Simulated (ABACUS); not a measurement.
# SnS2 (Berndtite-2T) under changes of volume

One of the cells (22.432 Å³/atom); the others are scaled copies at fixed shape and fractional positions:

```xyz
3
Lattice="3.6390 0.0000 0.0000 -1.8195 3.1515 0.0000 0.0000 0.0000 5.8680" Properties=species:S:1:pos:R:3 pbc="T T T"
Sn    0.0000    0.0000    0.0000
S     1.8195    1.0505    4.4010
S     0.0000    2.1010    1.4670
```

* Program: ABACUS 3.10.1
* Functional: PBEsol
* Potentials or basis: PseudoDojo NC SR 0.4.1 PBEsol standard
* Cutoff: 993 eV
* Density cutoff: 3973 eV
* Basis: plane waves
* k mesh: 8 × 8 × 5
* Occupations: fermi-dirac, width 0.05 eV
* Spin: no spin polarisation

```tsv
volume (Å³/atom)	energy over the lowest point (meV/atom)	pressure (GPa)	gap on the mesh (eV)	largest force (eV/Å)
21.086	38.66	7.7	1.48	0.823
21.535	?	?	?	?
21.983	8.38	3.3	1.39	0.348
22.432	1.75	1.5	1.35	0.138
22.880	0.00	-0.2	1.31	0.054
23.329	2.60	-1.6	1.27	0.232
23.778	9.10	-3.0	1.23	0.395
```

Q: What does the run at 21.535 Å³/atom give?

A: Energy over the lowest point 20.46 meV/atom; pressure 5.4 GPa; gap on the mesh 1.44 eV; largest force 0.575 eV/Å.

Worked out: A Birch-Murnaghan fit of order 3 (a polynomial in V^(-2/3)) to the other rows has its minimum at 22.83 Å³/atom with B0 = V·E''(V) = 80 GPa and B' = 4.7 at fixed shape and positions, which overstates the stiffness. It gives 20.45 meV/atom at 21.535 Å³/atom, against the run's 20.46, and -dE/dV = 5.4 GPa, against 5.4. A straight line through the other rows of the gap, of slope -2.07 eV per unit of ln V, gives 1.43 eV, against the run's 1.44.

Energies are extrapolated to zero smearing.

Caveats: spin-orbit coupling is left out, which moves the levels of the heavy elements; an odd mesh through Γ misses points on the zone boundary, where band edges often lie; this functional lacks dispersion, which binds the layers, so the pressure and a relaxed spacing across them are unreliable.

Time and hardware: 7 timed runs behind this (PBEsol equation of state; inputs of 3 atoms) needed 9.2 to 14 s of wall time each (median 14 s), on 4 MPI ranks of Intel Xeon 6975P-C (Granite Rapids). Launch command: `OMP_NUM_THREADS=1 mpirun -np 4 abacus > log`. The hosts were shared with other jobs, which can slow a run.
